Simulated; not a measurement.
**Calculated with an electronic-structure code: TaAl₃, settings compared**

Input:

```yaml
crystal:
  lattice:
    - [0.0, 3.871479, 0.0]
    - [3.871479, 0.0, 0.0]
    - [1.935739, 1.935739, -4.30376]
  atoms:
    - { symbol: Ta, position: [0.5, 0.5, 0.0] }
    - { symbol: Al, position: [0.0, 0.0, 0.0] }
    - { symbol: Al, position: [0.75, 0.25, 0.5] }
    - { symbol: Al, position: [0.25, 0.75, 0.5] }
  symmetry: { tolerance: 0.0003 }
kpoints:
  mp_grid: { grid: [5, 5, 5], shift: [0, 0, 0] }
magnetization:
  spin_polarized: false
scf:
  occupations: { method: fermi_dirac }
hamiltonian:
  pseudopotentials: { kind: paw }
  xc: pbe
basis:
  ecutwfc: 420
output:
  forces: true
  stress: true
  eigenvalues: true
  write_density: true
  write_potential: true
  elf: true
  volumetric_format: npy
```

Launch command:

```bash
dft run input.yaml --threads 1 --pin off --max-ram 2560MiB --backend cpu --events-out ev --progress --plain --runs-dir out
```

Origin of the cell: a database entry, scaled a little.

The smearing width isn't typed, so it takes its default of 0.1 eV.

Output of this run (shortened):

```
Pseudopotentials: kind: paw
Pseudopotential: Ta, paw, valence charge 13, recommended cutoff 420 eV (normal), Ta.paw
Pseudopotential: Al, paw, valence charge 3, recommended cutoff 420 eV (normal), Al.paw
Functional definition: PBE
  exchange = pbe_x(kappa = kappa, mu = beta*pi^2/3)
  correlation = pbe_c(beta = beta)
Crystal: 4 atoms, lattice volume = 64.506 Å³
Basis set: ecut = 420 eV, 1299 PW (Γ), exchange–correlation on 54×54×72 points (8 copies of the dense FFT grid, shifted against one another)
Bands: 15, of which v1, the nominal top of the filled ones, is band 11 counted from 1 (10 counted from 0)
Symmetry: 16 space group operations
Space group: I4/mmm (ITA 139), of the structure as read, at distance tolerance 1.2e-3 Å
k-points: 18 of 125
[… 4 lines left out …]
Initial density: superposition of atomic densities (neutral atoms: chi_scale 0, normalization atom), corrected by the library's trained network
Functional: x = pbe(κ = 0.804, μ = 0.219515), c = pbe(β = 0.066725)
SCF iter   1: F=—  HF=-11546.009704 eV  Δρ=2.21e-3  dr2=2.68e-3
SCF iter   2: F=—  HF=-11546.009697 eV  Δρ=1.14e-3  dr2=4.40e-4
SCF iter   3: F=—  HF=-11546.009826 eV  Δρ=3.19e-4  dr2=4.89e-5
SCF iter   4: F=—  HF=-11546.009806 eV  Δρ=3.96e-5  dr2=8.79e-7
SCF iter   5: F=-11546.009805 eV  HF=-11546.009806 eV  Δρ=5.72e-6  dr2=2.38e-8
SCF iter   6: F=-11546.009806 eV  HF=-11546.009806 eV  Δρ=1.03e-6  dr2=7.10e-10
SCF 1 converged in 6 iterations: F = -11546.009806 eV  dr2 = 7.10e-10
SCF converged after 6 iterations
Free energy (F): -11546.009806 eV
Harris-Foulkes:  -11546.009806 eV  (|F-HF|=3.15e-10)
Internal energy: -11545.975755 eV  (E = F + TS)
E sigma→0 (E₀):  -11545.992780 eV
Entropy (-TS):   -0.034050 eV (-8.513 meV/atom)
Fermi energy:    11.607078 eV
--- Per-component energies (eV) ---
  E_band       = -143.483909
  E_kinetic    = 437.255915
  E_local      = -972.325463  (includes V_loc(G=0)·N_el)
  E_nonlocal   = 45.974318
  E_hartree    = 381.556414
  E_xc         = -338.875386
  E_vxc        = -292.533984  (∫ρ·V_xc dr)
  E_paw        = -9799.466757  (= ΣΔE_a)
  E_vpaw       = -124.968287  (= ΣTr[D̂ρ^β])
  E_aug_tail   = 0.000152  (compensation charges beyond the density's cutoff)
  E_ewald      = -1300.094948
  E_smearing   = -0.034050  (= −TS)
  Σ components = -11546.009806   (vs F -11546.009806, Δ=0.00e0)
--- Forces (eV/Å), atoms counted from 1 ---
  atom   1  Ta    -0.000000     0.000000     0.000000
  atom   2  Al     0.000000     0.000000     0.000000
  atom   3  Al    -0.000000     0.000000    -0.000000
  atom   4  Al     0.000000     0.000000     0.000000
  max |Σ_I F_I| component: 0.0 eV/Å
--- Stress (GPa, compression-positive) ---
       -1.037388      -0.000000      -0.000000
       -0.000000      -1.037388      -0.000000
       -0.000000      -0.000000      -1.847080
  P = ⅓ Tr σ = -1.3073 GPa (-13.073 kbar)
```

The same input was run again with these changes:

1. `accuracy` default → low
2. `scf.mixing.preconditioner` default → ldos
3. `basis.ecutwfc` 420 → "22.0 Ry"
4. `hamiltonian.xc` pbe → PBE-sol; `scf.max_iter` default → 80

| run | end | SCF iterations | P (GPa) | max force component (eV/Å) | moment (μB) | ΔE(σ→0) (meV/atom) |
| --- | --- | --- | --- | --- | --- | --- |
| base | converged | 6 | -1.31 | 0.000 | – | 0 |
| 1 | converged | 6 | -1.31 | 0.000 | – | 0.00 |
| 2 | converged | 6 | -1.31 | 0.000 | – | 0.00 |
| 3 | converged | 6 | -1.05 | 0.000 | – | 27.12 |
| 4 | input refused | 0 | – | – | – | – |

Energies are compared only where functional, datasets, charge and starting cell are the same.

Not properties of the system: run 3 (too coarse or loose: `basis.ecutwfc` = "22.0 Ry").

Caveats of the base run: no moments, though an odd count or open d shells may carry them; no spin-orbit coupling, though heavy elements are present; the k mesh is coarse if the cell is a metal.

Run 3: the cutoff lies below the datasets' advice.

The base run took 0.87 s on 1 thread of Intel(R) Xeon(R) 6975P-C (Granite Rapids), on a shared host, peak memory 0.34 GiB, from the program's own first density.
